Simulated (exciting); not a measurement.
CaS (Oldhamite): single point with LDA

The system is CaS (Oldhamite).

```
Ca S
1.0
     4.02061    0.00000    0.00000
     2.01030    3.48195    0.00000
     2.01030    1.16065    3.28281
Ca S
1 1
Direct
  0.00000 0.00000 0.00000
  0.50000 0.50000 0.50000
```

```json
{
 "Program": "exciting sodium",
 "Task": "single point",
 "Functional": "LDA",
 "Potentials or basis": "all-electron LAPW+lo, shipped species files, valence relativity iora*",
 "rgkmax": "7.5",
 "k mesh": "8 × 8 × 8",
 "Occupations": "gaussian, width 0.02 eV",
 "Spin": "no spin polarisation"
}
```

- Band gap on the k mesh: 2.14 eV, indirect (least direct gap 2.97 eV)
- All electrons inside the program's atomic spheres: Ca 17.92; S 13.58 (radii Ca 2.2, S 1.9 bohr)

Levels at points of the mesh, in eV from the valence-band top:
```tsv
k point	band 6	band 7	band 8	band 9	band 10	band 11
(0.00, 0.00, 0.00)	0.00	0.00	0.00	3.90	3.97	3.97
(0.50, 0.00, 0.00)	-3.19	-1.20	-1.20	5.02	5.91	6.04
(0.50, 0.50, 0.00)	-2.33	-0.82	-0.82	2.14	5.48	5.78
```

It took 54 s on 1 thread of Arm Neoverse V2, on a shared host, peak memory 0.14 GiB.

A k mesh can miss the band edges. Expect the measured gap to be larger: semilocal functionals such as LDA lack the derivative discontinuity.
